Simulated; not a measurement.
# Charge transition levels of the Pb on the Si site in SiC, term by term

These are results of an electronic-structure code, DFT PBE, scalar-relativistic, plane waves, PAW, not measurements. Settings: 420 eV cutoff, 2×2×2 k-mesh, shifted by half a step, Gaussian smearing of 0.01 eV, collinear spin in charge +1, -1 alone.

Host crystal, relaxed:

```
Si C
1.0
     0.00000    2.18986    2.18986
     2.18986    0.00000    2.18986
     2.18986    2.18986    0.00000
Si C
1 1
Direct
  0.25000 0.25000 0.25000
  0.00000 0.00000 0.00000
```

The Pb on the Si site was set at (0.250, 0.250, 0.250) of the host cell, in a supercell of 32 sites (336 Å³), relaxed at fixed cell in each charge q, from a start with the atoms near it displaced at random. The host's Kohn–Sham gap is 1.37 eV and its static dielectric constant 10.4 (mean). For each charge: the supercell's free energy over the neutral one with q electrons exchanged at the valence band top, F(q) − F(0) + qE_v; the image-charge term; and the term that aligns the potential far from the defect with the host's.

Spin-orbit coupling is left out, which matters for the bands and energies of heavy elements.

```tsv
q	F(q) − F(0) + qE_v (eV)	image charge (eV)	alignment (eV)
+1	-0.460	0.288	0.755
0	0.000	0.000	0.000
-1	2.796	0.288	-0.921
```

**Question.** Add the terms and find the levels between neighbouring charges, ε(q/q′) = [A(q′) − A(q)]/(q − q′), with and without the two corrections.

**Answer.** A(q): 0.583 eV for +1, 0.000 eV for 0, 2.162 eV for -1.
```json
{"level": "(+1/0)", "corrected (eV over E_v)": "-0.58", "uncorrected (eV)": "0.46"}
{"level": "(0/-1)", "corrected (eV over E_v)": "2.16", "uncorrected (eV)": "2.80"}
```

As a check, a point charge in a simple cubic cell of this volume has q²αe²/(2εL) = 0.283 q² eV (e² = 14.40 eV Å, α = 2.837, L = 6.95 Å); the shape of the real cell can change it somewhat. The term grows as q², so it pushes donor levels down and acceptor levels up. The program doubts the alignment for q = +1, -1, so levels beside it are uncertain by about that term.

**Question.** Which of these charges is lowest with the Fermi level at the valence band top, at mid-gap and at the conduction band bottom?

**Answer.** The line A(q) + qE_F that lies lowest gives the charge: 0 at E_F = 0.00 eV, 0 at E_F = 0.69 eV, 0 at E_F = 1.37 eV. (+1/0) and (0/-1) fall outside this Kohn–Sham gap, so the change of charge isn't reached within it; the real gap is usually wider and may hold a localised level, while a level that comes from a carrier in the host's bands only marks the band edge and moves with it. In charge +1, -1 the cell has partly filled levels, from a carrier spread over the host's bands, a defect level that the small cell broadens into a band, or a degenerate defect level, so the levels beside it are doubtful. In charge +1 the extra carrier may sit in the host's bands, sampled away from their edge; a term of -0.58 eV would put the level beside it at that edge (it also undoes corrections that don't apply to a spread carrier) and isn't included above. In charge -1 the extra carrier may sit in the host's bands, sampled away from their edge; a term of -0.79 eV would put the level beside it at that edge (it also undoes corrections that don't apply to a spread carrier) and isn't included above. Without the alignment that the program doubts, the level (+1/0) would lie at 0.17 eV, inside the gap, so these runs don't decide whether the defect changes charge there. Charges beyond those computed could lie lower near the band edges.

**Question.** The neutral defect forms at 4.99 eV with atoms taken from and returned to the elements. What are the formation energies at those three Fermi levels, and what share of sites would hold the defect at 1200 K with E_F at mid-gap, if the host still stood at that temperature?

**Answer.** E_f = E_f(0) + A(q) + qE_F = 4.99, 4.99, 4.99 eV. In the dilute limit the share is exp(−E_f/k_BT) = exp(−4.988/0.1034) = 1.1×10⁻²¹, leaving out degeneracy and vibrational entropy. Both elements stand at their elemental potentials, a limit that the host or competing compounds often put out of reach. The small cell and the narrow Kohn–Sham gap leave errors of tenths of an eV or more, which change the share by orders of magnitude.

Run times: 7 of the runs behind this took 1.4 s to 2.3 min of wall time each (median 3.5 s), on 1 to 4 threads of Arm Neoverse V1 (where recorded). For example: PBE single point, 2.5 s on 4 threads; PBE relaxation (3 runs), 38 s to 2.3 min each on 4 threads. Launch command of the longest: `dft run input.yaml --threads 4 --pin off --max-ram 10240MiB --backend cpu --events-out ev --progress --plain --runs-dir out`. This isn't a like-for-like benchmark. Some machines were shared, so the times are rough. The program was a development build.
